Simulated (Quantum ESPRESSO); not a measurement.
# TaN (P6_3mc) in Quantum ESPRESSO: further runs

Runs on TaN. Level: PBE. Tasks: band structure.

Everything below comes from runs of Quantum ESPRESSO 7.5. Logs are shortened: lines on timing, memory, paths and dates and some standing lists are left out, and cuts for length are marked.

### Step 1. Starting point

Symmetry: P6_3mc, No. 186, hexagonal system. The conventional cell has a = 3.050 Å, b = 3.050 Å, c = 4.940 Å, α = 90.00°, β = 90.00°, γ = 120.00°. Ta (site symmetry 3m) has 4 N at 1.85 to 1.90 Å as nearest neighbours. N (site symmetry 3m) has 4 Ta at 1.85 to 1.90 Å as nearest neighbours.

### Step 2. Band structure, PBE

The input, pw.in:

```
&CONTROL
  calculation = 'scf'
  prefix = 'pwscf'
  outdir = './tmp'
  pseudo_dir = './pseudo'
  tprnfor = .true.
  tstress = .true.
  disk_io = 'low'
/
&SYSTEM
  ibrav = 0
  celldm(1) = 8
  nat = 4
  ntyp = 2
  ecutwfc = 84
  nbnd = 26
  occupations = 'smearing'
  smearing = 'fd'
  degauss = 0.00367493
/
&ELECTRONS
  conv_thr = 8d-10
  electron_maxstep = 120
  mixing_beta = 0.5
/
ATOMIC_SPECIES
Ta   180.9479 Ta.upf
N     14.0070 N.upf
CELL_PARAMETERS alat
  0.7204585668937   0.0000000000000   0.0000000000000
 -0.3602292834469   0.6239354217212   0.0000000000000
  0.0000000000000   0.0000000000000   1.1669062433665
ATOMIC_POSITIONS crystal
Ta     0.3333333333    0.6666666667    0.0000000000
Ta     0.6666666667    0.3333333333    0.5000000000
N      0.3333333333    0.6666666667    0.3850000000
N      0.6666666667    0.3333333333    0.8850000000
K_POINTS automatic
10 10 6 0 0 0
```

The input, bands.in:

```
&CONTROL
  calculation = 'bands'
  prefix = 'pwscf'
  outdir = './tmp'
  pseudo_dir = './pseudo'
  disk_io = 'low'
  verbosity = 'high'
/
&SYSTEM
  ibrav = 0
  celldm(1) = 8
  nat = 4
  ntyp = 2
  ecutwfc = 84
  nbnd = 26
  occupations = 'smearing'
  smearing = 'fd'
  degauss = 0.00367493
/
&ELECTRONS
  conv_thr = 1d-08
  electron_maxstep = 120
  mixing_beta = 0.5
  diago_full_acc = .true.
  startingwfc = 'random'
/
ATOMIC_SPECIES
Ta   180.9479 Ta.upf
N     14.0070 N.upf
CELL_PARAMETERS alat
  0.7204585668937   0.0000000000000   0.0000000000000
 -0.3602292834469   0.6239354217212   0.0000000000000
  0.0000000000000   0.0000000000000   1.1669062433665
ATOMIC_POSITIONS crystal
Ta     0.3333333333    0.6666666667    0.0000000000
Ta     0.6666666667    0.3333333333    0.5000000000
N      0.3333333333    0.6666666667    0.3850000000
N      0.6666666667    0.3333333333    0.8850000000
K_POINTS crystal
60
 0.0000000000  0.0000000000  0.0000000000 1
 0.0714285714  0.0000000000  0.0000000000 1
 0.1428571429  0.0000000000  0.0000000000 1
 0.2142857143  0.0000000000  0.0000000000 1
 0.2857142857  0.0000000000  0.0000000000 1
 0.3571428571  0.0000000000  0.0000000000 1
 0.4285714286  0.0000000000  0.0000000000 1
 0.5000000000  0.0000000000  0.0000000000 1
 0.4583333333  0.0833333333  0.0000000000 1
 0.4166666667  0.1666666667  0.0000000000 1
 0.3750000000  0.2500000000  0.0000000000 1
 0.3333333333  0.3333333333  0.0000000000 1
 0.2962962963  0.2962962963  0.0000000000 1
 0.2592592593  0.2592592593  0.0000000000 1
 0.2222222222  0.2222222222  0.0000000000 1
 0.1851851852  0.1851851852  0.0000000000 1
 0.1481481481  0.1481481481  0.0000000000 1
 0.1111111111  0.1111111111  0.0000000000 1
 0.0740740741  0.0740740741  0.0000000000 1
 0.0370370370  0.0370370370  0.0000000000 1
 0.0000000000  0.0000000000  0.0000000000 1
 0.0000000000  0.0000000000  0.1250000000 1
 0.0000000000  0.0000000000  0.2500000000 1
 0.0000000000  0.0000000000  0.3750000000 1
 0.0000000000  0.0000000000  0.5000000000 1
 0.0625000000  0.0000000000  0.5000000000 1
 0.1250000000  0.0000000000  0.5000000000 1
 0.1875000000  0.0000000000  0.5000000000 1
 0.2500000000  0.0000000000  0.5000000000 1
 0.3125000000  0.0000000000  0.5000000000 1
 0.3750000000  0.0000000000  0.5000000000 1
 0.4375000000  0.0000000000  0.5000000000 1
 0.5000000000  0.0000000000  0.5000000000 1
 0.4666666667  0.0666666667  0.5000000000 1
 0.4333333333  0.1333333333  0.5000000000 1
 0.4000000000  0.2000000000  0.5000000000 1
 0.3666666667  0.2666666667  0.5000000000 1
 0.3333333333  0.3333333333  0.5000000000 1
 0.3030303030  0.3030303030  0.5000000000 1
 0.2727272727  0.2727272727  0.5000000000 1
 0.2424242424  0.2424242424  0.5000000000 1
 0.2121212121  0.2121212121  0.5000000000 1
 0.1818181818  0.1818181818  0.5000000000 1
 0.1515151515  0.1515151515  0.5000000000 1
 0.1212121212  0.1212121212  0.5000000000 1
 0.0909090909  0.0909090909  0.5000000000 1
 0.0606060606  0.0606060606  0.5000000000 1
 0.0303030303  0.0303030303  0.5000000000 1
 0.0000000000  0.0000000000  0.5000000000 1
 0.5000000000  0.0000000000  0.5000000000 1
 0.5000000000  0.0000000000  0.4000000000 1
 0.5000000000  0.0000000000  0.3000000000 1
 0.5000000000  0.0000000000  0.2000000000 1
 0.5000000000  0.0000000000  0.1000000000 1
 0.5000000000  0.0000000000  0.0000000000 1
 0.3333333333  0.3333333333  0.0000000000 1
 0.3333333333  0.3333333333  0.1250000000 1
 0.3333333333  0.3333333333  0.2500000000 1
 0.3333333333  0.3333333333  0.3750000000 1
 0.3333333333  0.3333333333  0.5000000000 1
```

Potentials or basis: PseudoDojo 0.4.1 SR PBE standard.

On the command line:

```bash
> OMP_NUM_THREADS=1 pw.x -in pw.in > pw.out
> OMP_NUM_THREADS=1 pw.x -in bands.in > bands.out
```

pw.out:

```text
This program is part of the open-source Quantum ESPRESSO suite
     for quantum simulation of materials; please cite
[... 9 lines left out ...]
     --------------------
     sticks:   dense  smooth     PW     G-vecs:    dense   smooth      PW
     Sum         769     769    223                27871    27871    4367

     Using Slab Decomposition

     bravais-lattice index     =            0
     lattice parameter (alat)  =       8.0000  a.u.
     unit-cell volume          =     268.5682 (a.u.)^3
     number of atoms/cell      =            4
     number of atomic types    =            2
     number of electrons       =        36.00
     number of Kohn-Sham states=           26
     kinetic-energy cutoff     =      84.0000  Ry
     charge density cutoff     =     336.0000  Ry
     scf convergence threshold =      8.0E-10
     mixing beta               =       0.5000
     number of iterations used =            8  plain     mixing
     Exchange-correlation= PBE
                           (   1   4   3   4   0   0   0)

     celldm(1)=   8.000000  celldm(2)=   0.000000  celldm(3)=   0.000000
     celldm(4)=   0.000000  celldm(5)=   0.000000  celldm(6)=   0.000000

     crystal axes: (cart. coord. in units of alat)
               a(1) = (   0.720459   0.000000   0.000000 )
               a(2) = (  -0.360229   0.623935   0.000000 )
               a(3) = (   0.000000   0.000000   1.166906 )

     reciprocal axes: (cart. coord. in units 2 pi/alat)
               b(1) = (  1.388005  0.801365 -0.000000 )
               b(2) = (  0.000000  1.602730  0.000000 )
               b(3) = (  0.000000 -0.000000  0.856967 )

     PseudoPot. # 1 for Ta read from file:
     Ta.upf
     Pseudo is Norm-conserving + core correction, Zval = 13.0
     Generated using ONCVPSP code by D. R. Hamann
     Using radial grid of 1450 points,  8 beta functions with:
                l(1) =   0
                l(2) =   0
                l(3) =   1
                l(4) =   1
                l(5) =   2
                l(6) =   2
                l(7) =   3
                l(8) =   3

     PseudoPot. # 2 for N  read from file:
     N.upf
     Pseudo is Norm-conserving + core correction, Zval =  5.0
     Generated using ONCVPSP code by D. R. Hamann
     Using radial grid of 1058 points,  4 beta functions with:
                l(1) =   0
                l(2) =   0
                l(3) =   1
                l(4) =   1

     atomic species   valence    mass     pseudopotential
     Ta               13.00   180.94790     Ta( 1.00)
     N                 5.00    14.00700     N ( 1.00)

     12 Sym. Ops. (no inversion) found ( 6 have fractional translation)

   Cartesian axes

     site n.     atom                  positions (alat units)
         1        Ta     tau(   1) = (  -0.0000000   0.4159569   0.0000000  )
         2        Ta     tau(   2) = (   0.3602293   0.2079785   0.5834531  )
         3        N      tau(   3) = (  -0.0000000   0.4159569   0.4492589  )
         4        N      tau(   4) = (   0.3602293   0.2079785   1.0327120  )

     number of k points=    56  Fermi-Dirac smearing, width (Ry)=  0.0037
                       cart. coord. in units 2pi/alat
        k(    1) = (   0.0000000   0.0000000   0.0000000), wk =   0.0033333
        k(    2) = (   0.0000000   0.0000000   0.1428278), wk =   0.0066667
        k(    3) = (   0.0000000   0.0000000   0.2856556), wk =   0.0066667
        k(    4) = (   0.0000000   0.0000000  -0.4284834), wk =   0.0033333
        k(    5) = (   0.0000000   0.1602730   0.0000000), wk =   0.0200000
        k(    6) = (   0.0000000   0.1602730   0.1428278), wk =   0.0400000
[... 48 lines left out ...]
        k(   55) = (   0.4164015   0.7212285   0.2856556), wk =   0.0400000
        k(   56) = (   0.4164015   0.7212285  -0.4284834), wk =   0.0200000

     Dense  grid:    27871 G-vectors     FFT dimensions: (  36,  36,  60)

     Initial potential from superposition of free atoms

     starting charge      35.9982, renormalised to      36.0000
     Starting wfcs are   28 randomized atomic wfcs

     Self-consistent Calculation

     iteration #  1     ecut=    84.00 Ry     beta= 0.50
     Davidson diagonalization with overlap
     ethr =  1.00E-02,  avg # of iterations =  2.9

     total energy              =    -301.28182117 Ry
     estimated scf accuracy    <       1.33258008 Ry

     iteration #  2     ecut=    84.00 Ry     beta= 0.50
     Davidson diagonalization with overlap
     ethr =  3.70E-03,  avg # of iterations =  2.3

     total energy              =    -301.68594711 Ry
     estimated scf accuracy    <       0.27886379 Ry

     iteration #  3     ecut=    84.00 Ry     beta= 0.50
     Davidson diagonalization with overlap
     ethr =  7.75E-04,  avg # of iterations =  1.9
[... 29 lines left out ...]
     total energy              =    -301.73549640 Ry
     estimated scf accuracy    <       0.00000085 Ry

     iteration #  8     ecut=    84.00 Ry     beta= 0.50
     Davidson diagonalization with overlap
     ethr =  2.36E-09,  avg # of iterations =  2.1

     total energy              =    -301.73549656 Ry
     estimated scf accuracy    <          1.3E-09 Ry

     iteration #  9     ecut=    84.00 Ry     beta= 0.50
     Davidson diagonalization with overlap
     ethr =  3.53E-12,  avg # of iterations =  5.3

     End of self-consistent calculation

          k = 0.0000 0.0000 0.0000 (  3477 PWs)   bands (ev):

   -45.8089 -45.7145 -13.5619 -12.4651 -12.4651 -12.2741 -12.2741 -12.2105
     3.2825   4.8860  13.7090  13.7090  14.0505  14.6679  14.6679  14.9933
    21.7726  21.7726  22.1653  24.6781  25.2577  25.2577  27.0583  28.1530
    29.1991  29.1991

          k = 0.0000 0.0000 0.1428 (  3507 PWs)   bands (ev):

   -45.8027 -45.7209 -13.4807 -12.4525 -12.4525 -12.3124 -12.2871 -12.2871
     3.4528   4.8495  13.7504  13.7504  13.8569  14.5768  14.5768  14.6256
    22.0339  22.0339  22.5508  24.9902  25.2208  25.2208  27.3900  28.1865
    29.0302  29.0302

          k = 0.0000 0.0000 0.2857 (  3555 PWs)   bands (ev):

   -45.7855 -45.7383 -13.2531 -12.5808 -12.4179 -12.4179 -12.3224 -12.3224
     3.8803   4.6971  13.5275  13.8786  13.8786  13.9237  14.3512  14.3512
    22.7655  22.7655  23.4283  24.7766  24.7766  25.0389  28.3028  28.8260
    29.1507  29.1507
[... 108 lines left out ...]
   -45.7180 -45.6971 -13.5602 -13.4396 -12.7347 -12.6591 -12.5160 -12.4787
     5.3642   5.7268  12.7549  13.0209  15.3488  15.7078  15.8950  16.4095
    20.7660  22.8120  23.7025  24.3836  25.1301  25.1894  27.6924  28.3980
    28.6192  29.5193

          k = 0.0000 0.6411-0.4285 (  3476 PWs)   bands (ev):

   -45.7076 -45.7076 -13.5321 -13.5321 -12.5881 -12.5881 -12.5711 -12.5711
     5.5713   5.5713  12.7225  12.7225  15.7356  15.7356  15.8619  15.8619
    21.9393  21.9393  24.3520  24.3520  25.2441  25.2441  27.8745  27.8745
    29.1383  29.1383

          k = 0.0000-0.8014 0.0000 (  3490 PWs)   bands (ev):

   -45.7173 -45.6862 -13.5603 -13.3637 -12.9478 -12.7553 -12.5251 -12.4612
     5.2876   5.8394  13.1411  13.6864  14.9305  16.1601  16.3638  17.3023
    20.1328  21.5326  22.9742  24.0000  24.5784  26.3520  26.8879  26.9061
    28.6619  29.1387

          k = 0.0000-0.8014 0.1428 (  3490 PWs)   bands (ev):

   -45.7153 -45.6883 -13.5958 -13.4180 -12.8665 -12.7361 -12.5072 -12.4815
     5.3373   5.8268  13.0299  13.4255  15.0713  16.0839  16.2857  17.1200
    20.4893  21.9805  23.2167  24.1042  24.5664  25.9429  27.3181  27.3242
    28.1008  29.0404

          k = 0.0000-0.8014 0.2857 (  3466 PWs)   bands (ev):

   -45.7096 -45.6940 -13.6363 -13.5287 -12.7035 -12.6834 -12.5364 -12.5003
     5.4718   5.7685  12.8032  12.9560  15.4665  15.9975  16.1412  16.6433
    21.3174  22.3474  24.2426  24.4011  24.5643  25.3780  27.1429  27.8851
    28.1212  28.7699

          k = 0.0000-0.8014-0.4285 (  3464 PWs)   bands (ev):

   -45.7018 -45.7018 -13.6156 -13.6156 -12.6104 -12.6104 -12.5641 -12.5641
     5.6397   5.6397  12.7154  12.7154  16.0246  16.0246  16.0349  16.0349
    22.0941  22.0941  24.7038  24.7038  24.8459  24.8459  27.5231  27.5231
    28.3749  28.3749

          k = 0.1388 0.2404 0.0000 (  3511 PWs)   bands (ev):

   -45.7870 -45.7045 -13.4617 -12.7278 -12.6290 -12.5158 -12.3351 -12.2610
     3.8925   5.2805  13.2936  14.0226  14.3487  14.5278  15.1744  15.3251
    20.4932  21.2887  23.2832  23.4178  25.7282  26.1778  28.4332  28.4464
    29.5702  30.6568

          k = 0.1388 0.2404 0.1428 (  3496 PWs)   bands (ev):

   -45.7815 -45.7101 -13.4049 -12.7004 -12.6636 -12.5246 -12.3502 -12.2991
     4.0377   5.2493  13.2150  13.9480  14.2830  14.3114  15.0742  15.2215
    20.8590  21.5684  23.7427  23.7471  25.5174  25.7023  28.5153  28.7329
    29.6524  30.4011
[... 199 lines left out ...]
   -45.6983 -45.6923 -13.4720 -13.4450 -13.0278 -12.8527 -12.5739 -12.5045
     5.8419   5.9453  13.8432  13.8749  14.4477  15.5383  16.2825  16.3597
    20.4131  21.2264  23.1228  23.4567  24.9883  25.8566  27.9146  28.4670
    30.1599  30.1619

          k = 0.4164 0.7212-0.4285 (  3486 PWs)   bands (ev):

   -45.6953 -45.6953 -13.4965 -13.4965 -12.9423 -12.9423 -12.4936 -12.4936
     5.9086   5.9086  13.6469  13.6469  14.9757  14.9757  16.2891  16.2891
    20.7888  20.7888  24.4444  24.4444  25.4768  25.4768  27.0967  27.0967
    30.1741  30.1741

     the Fermi energy is    22.5808 ev

!    total energy              =    -301.73549657 Ry
     estimated scf accuracy    <          6.6E-10 Ry
     smearing contrib. (-TS)   =      -0.00102458 Ry
     internal energy E=F+TS    =    -301.73447199 Ry

     The total energy is F=E-TS. E is the sum of the following terms:
     one-electron contribution =     -21.71462388 Ry
     hartree contribution      =      36.96762229 Ry
     xc contribution           =     -72.80197541 Ry
     ewald contribution        =    -244.18549499 Ry

     convergence has been achieved in   9 iterations

     Forces acting on atoms (cartesian axes, Ry/au):

     atom    1 type  1   force =    -0.00000000   -0.00000000    0.09197582
     atom    2 type  1   force =     0.00000000    0.00000000    0.09197582
     atom    3 type  2   force =    -0.00000000   -0.00000000   -0.09197582
     atom    4 type  2   force =    -0.00000000   -0.00000000   -0.09197582

     Total force =     0.183952     Total SCF correction =     0.000007

     Computing stress (Cartesian axis) and pressure

          total   stress  (Ry/bohr**3)                   (kbar)     P=     1353.31
   0.00976105   0.00000000  -0.00000000         1435.90        0.00       -0.00
   0.00000000   0.00976105  -0.00000000            0.00     1435.90       -0.00
   0.00000000   0.00000000   0.00807676            0.00        0.00     1188.13

=------------------------------------------------------------------------------=
   JOB DONE.
=------------------------------------------------------------------------------=
```

It took 3 min on 1 thread of Arm Neoverse V1, shared host; peak memory 0.15 GiB.

What came out:

```
Free energy            : -4105.3206 eV
Pressure               : 135.3 GPa
Largest force          : 2.365 eV/Å
Band gap on the k mesh : none (metal or under the smearing width)
```

Forces in eV/Å, atoms in the order of the input:
```
Ta   0.000  0.000  2.365
Ta   0.000  0.000  2.365
N    0.000  0.000 -2.365
N    0.000  0.000 -2.365
```

Stress tensor (GPa, compression positive):
```
143.59   0.00   0.00
  0.00 143.59   0.00
  0.00   0.00 118.81
```

Levels at the corners of the path, in eV from the Fermi level:
| point | band 15 | band 16 | band 17 | band 18 | band 19 | band 20 | band 21 | band 22 |
| --- | --- | --- | --- | --- | --- | --- | --- | --- |
| Γ | -7.91 | -7.59 | -0.81 | -0.81 | -0.42 | 2.10 | 2.68 | 2.68 |
| M | -6.22 | -5.28 | -2.45 | -1.05 | 0.39 | 1.42 | 2.00 | 3.77 |
| K | -6.66 | -6.24 | -2.58 | -1.65 | -1.65 | -0.93 | 2.00 | 3.70 |
| Γ | -7.91 | -7.59 | -0.81 | -0.81 | -0.42 | 2.10 | 2.68 | 2.68 |
| A | -8.49 | -8.49 | 1.22 | 1.22 | 1.22 | 1.22 | 1.78 | 1.78 |
| L | -6.55 | -6.55 | -0.49 | -0.49 | 2.12 | 2.12 | 2.27 | 2.27 |
| H | -6.21 | -6.21 | -2.01 | -2.01 | 1.95 | 1.95 | 2.97 | 2.97 |
| A | -8.49 | -8.49 | 1.22 | 1.22 | 1.22 | 1.22 | 1.78 | 1.78 |
| L | -6.55 | -6.55 | -0.49 | -0.49 | 2.12 | 2.12 | 2.27 | 2.27 |
| M | -6.22 | -5.28 | -2.45 | -1.05 | 0.39 | 1.42 | 2.00 | 3.77 |
| K | -6.66 | -6.24 | -2.58 | -1.65 | -1.65 | -0.93 | 2.00 | 3.70 |
| H | -6.21 | -6.21 | -2.01 | -2.01 | 1.95 | 1.95 | 2.97 | 2.97 |

Caveat: the pressure on the cell as given is tens of GPa; spin-orbit coupling is left out, which moves the levels of the heavy elements; forces of over 1 eV/Å show positions far from the minimum, so gaps and moduli don't describe the material at rest.

(Continued in part 2 of 2.)
